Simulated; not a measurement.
Sensitivity of the gradients in AlH₄NF₄ to the input

Cell: a refined structure from the COD whose atoms were relaxed with PBE, the cell held.

```cif
data_AlH4NF4
_symmetry_space_group_name_H-M 'P4_2/mbc'
_symmetry_Int_Tables_number 135
_cell_length_a 5.0564
_cell_length_b 5.0564
_cell_length_c 12.7113
_cell_angle_alpha 90.000
_cell_angle_beta 90.000
_cell_angle_gamma 90.000
loop_
_atom_site_label
_atom_site_type_symbol
_atom_site_symmetry_multiplicity
_atom_site_Wyckoff_symbol
_atom_site_fract_x
_atom_site_fract_y
_atom_site_fract_z
Al Al 4 c 0.0000 0.5000 0.0000
H H 16 i 0.0013 0.8317 0.2034
N N 4 b 0.0000 0.0000 0.2500
F25 F 8 f 0.0000 0.5000 0.1408
F33 F 8 h 0.3046 0.3042 0.0000
```

One atom of each set is listed.

Reference run. Method: Kohn–Sham DFT, PBE, plane waves and PAW, scalar-relativistic, 420 eV cutoff, Γ-centred 4×4×2 k-points, Fermi–Dirac smearing 0.02 eV.

Q: The input is changed as follows: `scf.initial_density.chi_scale`: not typed → 0.3; `basis.ecutrho_ratio`: not typed → 12; `scf.eigensolver.kind`: not typed → davidson; `basis.precision`: not typed → f64. What happens to V_zz (10²¹ V/m²) and η?

A: 

```json
{"site": "Al", "V_zz reference": "-1.97", "η reference": "0.04", "V_zz changed": "-1.97", "η changed": "0.04"}
{"site": "H", "V_zz reference": "2.75", "η reference": "0.02", "V_zz changed": "2.75", "η changed": "0.02"}
{"site": "N", "V_zz reference": "-0.031", "η reference": "0.00", "V_zz changed": "-0.032", "η changed": "0.00"}
{"site": "F25", "V_zz reference": "5.79", "η reference": "0.71", "V_zz changed": "5.80", "η changed": "0.71"}
{"site": "F33", "V_zz reference": "11.57", "η reference": "0.08", "V_zz changed": "11.59", "η changed": "0.08"}
```

No V_zz moves by more than 0.02.

On the reference run: The lattice is static: at room temperature ammonium may turn and average the couplings of its hydrogen.

Of two timed runs behind this (inputs of 40 atoms), the shorter needed 76 s of wall time and the longer 2.4 min, on one thread of Intel Xeon Platinum 8259CL (Skylake/Cascade Lake). Launch command: `dft run input.yaml --threads 1 --pin off --max-ram 3072MiB --backend cpu --events-out ev --progress --plain --runs-dir out`. The hosts were shared with other jobs. The program was a development build.
